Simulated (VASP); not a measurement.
The system is BaMoO3.

```
CELL_PARAMETERS angstrom
4.04840 0.00000 0.00000
0.00000 4.04840 0.00000
0.00000 0.00000 4.04840
ATOMIC_POSITIONS crystal
Ba 0.50000 0.50000 0.50000
Mo 0.00000 0.00000 0.00000
O 0.00000 0.50000 0.00000
O 0.00000 0.00000 0.50000
O 0.50000 0.00000 0.00000
```

The cell comes from a database or a generator and needn't be the stable form of this composition.

```yaml
Program: VASP 6.6.1
Task: relaxation of cell and atoms
Functional: PBE
Potentials_or_basis: VASP PAW PBE potentials, release 64 (Ba_sv, Mo_sv, O)
Cutoff: 600 eV
k_mesh: 10 × 10 × 10
Occupations: methfessel-paxton, width 0.1 eV
Spin: no spin polarisation
```

At the start: pressure 3.1 GPa; volume 13.27 Å³/atom.

Problem. How do energy, volume and symmetry change on relaxing?

Solution. Over 3 steps the energy falls by 2.2 meV/atom and the volume is 13.50 Å³/atom (+1.7 %); space group Pm-3m (No. 221, to 0.05 Å).

Step by step:
```
step  energy change (eV)  largest force (eV/Å)  pressure (GPa)  volume (Å³)
   1              0.0000                0.0000            3.11        66.35
   2              0.0039                0.0000           -3.35        68.85
   3             -0.0108                0.0000            0.00        67.49
```

Final structure:
```
Ba Mo O
1.0
     4.07139    0.00000    0.00000
     0.00000    4.07139    0.00000
     0.00000    0.00000    4.07139
Ba Mo O
1 1 3
Direct
  0.50000 0.50000 0.50000
  0.00000 0.00000 0.00000
  0.00000 0.50000 0.00000
  0.00000 0.00000 0.50000
  0.50000 0.00000 0.00000
```

Timing: the PBE cell relaxation behind this (5 atoms in its input) took 42 s (wall time) on 2 MPI ranks of Intel Xeon Platinum 8559C (Emerald Rapids). Launch command: `mpirun -np 2 vasp_std > vasp.out`. The host was shared with other jobs.
